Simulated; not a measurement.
# NbS2Cl2, single run

Launch command:

```bash
dft run input.yaml --threads 1 --pin off --max-ram 2560MiB --backend cpu --events-out ev --progress --plain --runs-dir out
```

input.yaml:

```yaml
crystal:
  lattice:
    - [6.360276, 0.0, 0.0]
    - [3.180138, -5.618176, 0.0]
    - [2.43662, 0.0, -6.327795]
  atoms:
    - { symbol: Cl, position: [0.4291, 0.5846, 0.2347] }
    - { symbol: Cl, position: [0.9863, 0.5846, 0.7653] }
    - { symbol: Cl, position: [0.5709, 0.4154, 0.7653] }
    - { symbol: Cl, position: [0.0137, 0.4154, 0.2347] }
    - { symbol: Nb, position: [0.1295, 0.741, 0.0] }
    - { symbol: Nb, position: [0.8705, 0.259, 0.0] }
    - { symbol: S, position: [0.8532, 0.0, 0.3242] }
    - { symbol: S, position: [0.1468, 0.0, 0.6758] }
    - { symbol: S, position: [0.6559, 0.0, 0.1477] }
    - { symbol: S, position: [0.3441, 0.0, 0.8523] }
  symmetry: { tolerance: 0.0003 }
kpoints:
  mp_grid: { grid: [4, 4, 3], shift: [0, 0, 0] }
magnetization:
  spin_polarized: false
scf:
  occupations: { method: fermi_dirac }
  initial_density: { chi_scale: 0.3 }
hamiltonian:
  pseudopotentials: { kind: paw }
  xc: pbe
basis:
  ecutwfc: 420
output:
  forces: true
  stress: true
  eigenvalues: true
```

Origin of the cell: a database entry, scaled a little.

The smearing width isn't typed, so it takes its default of 0.1 eV.

Output (shortened):

```
Pseudopotentials: kind: paw
Pseudopotential: Cl, paw, valence charge 7, recommended cutoff 420 eV (normal), Cl.paw
Pseudopotential: Nb, paw, valence charge 13, recommended cutoff 420 eV (normal), Nb.paw
Pseudopotential: S, paw, valence charge 6, recommended cutoff 420 eV (normal), S.paw
Functional definition: PBE
  exchange = pbe_x(kappa = kappa, mu = beta*pi^2/3)
  correlation = pbe_c(beta = beta)
Crystal: 10 atoms, lattice volume = 226.112 Å³
Basis set: ecut = 420 eV, 4435 PW (Γ), exchange–correlation on 90×90×96 points (8 copies of the dense FFT grid, shifted against one another)
Bands: 49, of which v1, the nominal top of the filled ones, is band 39 counted from 1 (38 counted from 0)
Symmetry: 4 space group operations
Space group: C2/m (ITA 12), of the structure as read, at distance tolerance 1.8e-3 Å
[… 7 lines left out …]
Initial density: superposition of atomic densities (chi_scale 0.3, normalization cell, long waves kept (reshape's long-wave potential 0.40 eV rms))
Functional: x = pbe(κ = 0.804, μ = 0.219515), c = pbe(β = 0.066725)
SCF iter   1: F=—  HF=-17176.873648 eV  Δρ=3.80e-1  dr2=1.08e3
SCF iter   2: F=—  HF=-17114.840043 eV  Δρ=2.49e-1  dr2=2.82e2  defer=9
SCF iter   3: F=—  HF=-17048.246867 eV  Δρ=9.49e-2  dr2=3.97e1  defer=44
SCF iter   4: F=—  HF=-17041.622128 eV  Δρ=2.69e-2  dr2=2.52e0  defer=6
SCF iter   5: F=—  HF=-17041.155423 eV  Δρ=1.41e-2  dr2=6.35e-1
SCF iter   6: F=—  HF=-17041.076894 eV  Δρ=3.82e-3  dr2=7.54e-2  defer=1
SCF iter   7: F=—  HF=-17041.074451 eV  Δρ=1.86e-3  dr2=3.17e-2
SCF iter   8: F=—  HF=-17041.072794 eV  Δρ=7.10e-4  dr2=3.77e-3
SCF iter   9: F=—  HF=-17041.072637 eV  Δρ=2.93e-4  dr2=6.34e-4
SCF iter  10: F=—  HF=-17041.072516 eV  Δρ=8.65e-5  dr2=5.58e-5
SCF iter  11: F=—  HF=-17041.072458 eV  Δρ=3.23e-5  dr2=6.55e-6
SCF iter  12: F=—  HF=-17041.072460 eV  Δρ=1.18e-5  dr2=7.09e-7
SCF iter  13: F=-17041.072460 eV  HF=-17041.072460 eV  Δρ=3.96e-6  dr2=9.37e-8
SCF 1 converged in 13 iterations: F = -17041.072460 eV  dr2 = 9.37e-8
SCF converged after 13 iterations
Free energy (F): -17041.072460 eV
Harris-Foulkes:  -17041.072460 eV  (|F-HF|=1.55e-8)
Internal energy: -17041.071888 eV  (E = F + TS)
E sigma→0 (E₀):  -17041.072174 eV
Entropy (-TS):   -0.000572 eV (-0.057 meV/atom)
Fermi energy:    6.793669 eV
--- Per-component energies (eV) ---
  E_band       = -505.201495
  E_kinetic    = 1851.774082
  E_local      = -4753.707276  (includes V_loc(G=0)·N_el)
  E_nonlocal   = 466.390826
  E_hartree    = 1704.763998
  E_xc         = -1164.757656
  E_vxc        = -1259.397407  (∫ρ·V_xc dr)
  E_paw        = -11183.426226  (= ΣΔE_a)
  E_vpaw       = -219.792461  (= ΣTr[D̂ρ^β])
  E_aug_tail   = 0.000380  (compensation charges beyond the density's cutoff)
  E_ewald      = -3962.110016
  E_smearing   = -0.000572  (= −TS)
  Σ components = -17041.072460   (vs F -17041.072460, Δ=0.00e0)
--- Forces (eV/Å), atoms counted from 1 ---
  atom   1  Cl    -0.120009     0.037432     0.476874
  atom   2  Cl     0.120009     0.037432    -0.476874
  atom   3  Cl     0.120009    -0.037432    -0.476874
  atom   4  Cl    -0.120009    -0.037432     0.476874
  atom   5  Nb     0.000000    -0.125618     0.000000
  atom   6  Nb     0.000000     0.125618    -0.000000
  atom   7  S      0.084570    -0.000000     0.355502
  atom   8  S     -0.084570     0.000000    -0.355502
  atom   9  S      0.217094    -0.000000     0.344324
  atom  10  S     -0.217094     0.000000    -0.344324
  max |Σ_I F_I| component: 0.00e0 eV/Å
--- Stress (GPa, compression-positive) ---
       -0.996051       0.000000      -0.041072
        0.000000      -1.383656       0.000000
       -0.041072       0.000000      -1.687187
  P = ⅓ Tr σ = -1.3556 GPa (-13.556 kbar)
```

Time: 13 s of wall time on 1 CPU thread(s) of a shared host, from the program's own first density.
